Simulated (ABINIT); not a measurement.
Runs of ABINIT 10.8.3 (patched build) on TiSe. The structure is tetragonal, space group P4/nmm (No. 129). Conventional cell: a = 4.178 Å, b = 4.178 Å, c = 5.984 Å, α = 90.00°, β = 90.00°, γ = 90.00°. Around Se (site symmetry 4mm) lie 4 Ti at 2.53 Å. Ti (site symmetry -4m2) has 4 Se at 2.53 Å as nearest neighbours. The cell comes from a database or a generator and needn't be the stable form of this composition.

| task | level | potentials or basis | cell | gap on the mesh (eV) | pressure (GPa) | largest force (eV/Å) |
| --- | --- | --- | --- | --- | --- | --- |
| single point | PBEsol | JTH PAW PBE v2.0 | atoms moved at random, drawn with an rms of 0.05 Å | none | -2.3 | 0.53 |
| band structure | LDA | JTH PAW LDA v2.0 | as given | none | -4.7 | (a) |
| band structure | PBEsol | JTH PAW PBE v2.0 | as given | none | -2.6 | 0.31 |
| single point | PBEsol | JTH PAW PBE v2.0 | as given | none | -2.6 | 0.31 |

Alike in all rows: no spin polarisation; k mesh 7 × 7 × 5; cutoff (eV) 408; smearing fermi-dirac 0.05 eV.

Question: Fill in the values left out.

Answer: (a) 0.60.

Caveats: the PAW data sets were made with another functional, which shifts forces and pressure a little (some runs); this functional lacks dispersion, which binds the layers, so the pressure and a relaxed spacing across them are unreliable (some runs).

A k mesh can miss the band edges, and the runs leave out spin-orbit coupling on Se.

A gap of «none» marks a metal or a gap under the smearing width.

Wall-clock times with 4 atoms in the input: LDA band structure, 2 min; PBEsol single point (2 runs), 59 s to 3.6 min each; PBEsol band structure, 2.3 min. They ran on one thread of Arm Neoverse V2. Launch command: `abinit run.abi > log 2>&1`. Each time covers all that its run computed. The hosts were shared, so the times are rough.
